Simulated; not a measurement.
# LaSb₂

Level of theory: DFT, r²SCAN, scalar-relativistic, no spin polarisation; plane waves to 500 eV with PAW datasets, Γ-centred 6×6×2 mesh, 0.05 eV Gaussian smearing; PAW files: the program's generated set soft_2.

```xyz
12
Lattice="3.1732 -3.1149 0.0000 3.1732 3.1149 0.0000 0.0000 0.0000 18.9082" Properties=species:S:1:pos:R:3 pbc="T T T"
La    3.1732   -0.8403   16.8294
La    3.1732    0.8403    2.0789
La    3.1732   -2.2746    7.3752
La    3.1732    2.2746   11.5330
Sb    3.1732   -0.8048   10.6111
Sb    3.1732    0.8048    8.2972
Sb    3.1732   -2.3101    1.1569
Sb    3.1732    2.3101   17.7513
Sb    4.7598    0.8121   14.1812
Sb    4.7598   -0.8121    4.7271
Sb    1.5866   -0.8121    4.7271
Sb    1.5866    0.8121   14.1812
```

The chain of runs began from a structure of the Materials Project database, expanded in volume; all values here are this work's own. Such entries can be computed or ordered models and not known phases.

The cell above was scaled in volume, and shape and atoms were relaxed at each volume within its symmetry. Energies are counted from the cell above.

```csv
V (Å³/atom),ΔE (meV/atom),P (GPa)
29.90,?,?
30.53,2.1,1.1
31.15,0.0,0.0
31.77,2.2,-1.1
32.39,8.3,-2.0
33.33,24.0,-3.3
```

Question: Fill in the withheld row.

Answer: ΔE (meV/atom): 9.1, P (GPa): 2.5.

Question: What do the points give for the equilibrium volume, the bulk modulus and its pressure derivative (third-order Birch–Murnaghan)?

Answer: V0 = 31.13 Å³/atom, B0 = 56 GPa, B0′ = 4.4.

B0·V0 = 55.9 GPa × 31.13 Å³ = 10.87 eV/atom sets the scale: near the minimum ΔE ≈ ½ B0 V0 x², with x = V/V0 − 1, and a pressure of 0.6 GPa squeezes the volume by about 1 %. At the ends of the curve: x = −3.9 % predicts 8.5 meV/atom and the run gives 9.1; x = +7.1 % predicts 27.1 meV/atom and the run gives 24.0. The lopsidedness is anharmonic: atoms resist being pushed together more than being pulled apart.

Scalar-relativistic only: spin–orbit splittings of the heavy atoms' levels are missing. The run is a metal.

Wall times with 12 atoms in the input, where recorded: r2SCAN fixed-volume relaxation (5 runs), 4.2 to 4.9 min each; r2SCAN single point, 5.5 min. They ran on 4 threads of Arm Neoverse N1. Launch command: `dft run input.yaml --threads 4 --pin off --max-ram 8192MiB --backend cpu --events-out ev --progress --plain --runs-dir out`. This isn't a like-for-like benchmark. The hosts were shared with other jobs. The program was a development build.
